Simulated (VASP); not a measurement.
Runs of VASP 6.6.1 on Te2Pd (Merenskyite). Symmetry: P-3m1, No. 164, trigonal system. Conventional cell: a = 4.037 Å, b = 4.037 Å, c = 5.126 Å, α = 90.00°, β = 90.00°, γ = 120.00°. Te (site symmetry 3m) is surrounded by 3 Pd at 2.66 Å. Around Pd (site symmetry -3m) lie 6 Te at 2.66 Å. 

```csv
task,level,spin,cell,k mesh,cutoff (eV),gap on the mesh (eV),pressure (GPa),relaxed volume (Å³/atom),largest force (eV/Å)
band structure,PBEsol,"SOC, no magnetisation",as given,6 × 6 × 4,520,-,2.6,-,(d)
relaxation of cell and atoms,RPBE,off,relaxed,8 × 8 × 5,600,none,0.0,(c),0.01
band structure,PW91,off,as given,8 × 8 × 5,520,-,7.2,-,(b)
relaxation of cell and atoms,BLYP,off,relaxed,8 × 8 × 5,600,none,0.0,28.30,0.01
relaxation of cell and atoms,revPBE,off,relaxed,8 × 8 × 5,600,none,0.0,(a),-
band structure,revPBE,off,as given,8 × 8 × 5,520,-,8.2,-,1.00
band structure,BLYP,off,as given,8 × 8 × 5,520,-,13.5,-,1.31
```

Alike in all rows: potentials or basis VASP PAW PBE potentials, release 64 (Te, Pd); smearing fermi-dirac 0.05 eV.

Fill in the values left out.

(a) 25.88; (b) 1.01; (c) 26.21; (d) 0.74.

Caveats: the PAW data sets were made with another functional, which shifts forces and pressure a little; the cell's inner coordinates are idealised or old, which leaves forces on the atoms (some runs); spin-orbit coupling is left out, which moves the levels of the heavy elements (some runs); the volume moved by over 15 % at a fixed basis, so the end points are rough (some runs); the volume moved by +17 % from the deposited cell, more than functionals usually miss (some runs).

A k mesh can miss the band edges, and rows without SOC leave out spin-orbit coupling on Pd, Te.

A gap of «none» marks a metal or a gap under the smearing width.

Wall time of the runs with 3 atoms in the input: PW91 band structure, 80 s; revPBE band structure, 85 s; BLYP band structure, 86 s; RPBE cell relaxation, 2.2 min; revPBE cell relaxation, 2.7 min; PBEsol band structure with spin-orbit coupling, 4.6 min; BLYP cell relaxation, 8 min. They ran on one MPI rank of Intel Xeon Platinum 8488C (Sapphire Rapids). Launch command of the longest: `mpirun -np 1 vasp_std > vasp.out`. This isn't a like-for-like benchmark. The hosts were shared with other jobs.
